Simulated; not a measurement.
Runs of the program on KMnF3. The structure is cubic, space group Pm-3m (No. 221). The conventional cell has a = 4.189 Å, b = 4.189 Å, c = 4.189 Å, α = 90.00°, β = 90.00°, γ = 90.00°. Around Mn (site symmetry m-3m) lie 6 F at 2.09 Å. K (site symmetry m-3m) has 12 F at 2.96 Å as nearest neighbours. F (site symmetry 4/mmm) is surrounded by 2 Mn at 2.09 Å.

| task | level | U | cell | k mesh | cutoff (eV) | hubbard projectors | double counting | points for each segment of the path | gap on the mesh (eV) | pressure (GPa) | moment (μB) | relaxed volume (Å³/atom) |
| --- | --- | --- | --- | --- | --- | --- | --- | --- | --- | --- | --- | --- |
| relaxation of cell and atoms | PBEsol+U | Mn d U = 6 eV | relaxed | 6 × 6 × 6 | 420 | ortho-atomic (the default) | fll (the default) | - | (a) | 0.0 | 5.00 | (b) |
| band structure | PBE0 | - | as given | 4 × 4 × 4 | 420 | - | - | 4 | 4.50 | - | 5.00 | - |
| relaxation of cell and atoms | LDA | - | relaxed | 6 × 6 × 6 | 420 | - | - | - | (c) | 0.0 | 5.00 | 13.77 |
| relaxation of cell and atoms | r2SCAN | - | relaxed | 6 × 6 × 6 | 500 | - | - | - | 2.02 | 0.0 | 5.00 | 14.69 |
| band structure | HSE06 | - | as given | 4 × 4 × 4 | 420 | - | - | 4 | 3.74 | - | 5.00 | - |

Alike in all rows: potentials or basis built-in PAW; spin collinear, ferromagnetic start; smearing fermi-dirac 0.05 eV.

Task: Fill in the values left out.

Result: (a) 3.03; (b) 15.03; (c) 0.76.

Caveats: a cell with one magnetic atom can't hold antiferromagnetic order, which such compounds often take; the PAW data sets come from PBE, with cores solved anew for the run's functional, which leaves a small shift of forces and pressure; the magnetic or orbital state may not be the lowest (some runs); the plane-wave basis is chosen anew once the cell has moved, so the energies of steps on either side of that aren't comparable (some runs).

A k mesh can miss the band edges.

Not every run made on this cell is shown here.

Wall-clock times with 5 atoms in the input: LDA cell relaxation, 6 s on 2 threads; r2SCAN cell relaxation, 6.5 s on 2 threads; PBEsol+U cell relaxation, 46 s on one thread; PBE0 band structure, 52 s on one NVIDIA H100 GPU, with 2 threads; HSE06 band structure, 68 s on one NVIDIA H100 GPU, with 2 threads. They ran on 1 to 2 threads of various AMD EPYC and Intel Xeon processors, plus one NVIDIA H100 GPU for 2 of the runs. Each time covers all that its run computed. The hosts were shared with other jobs. The program was a development build.
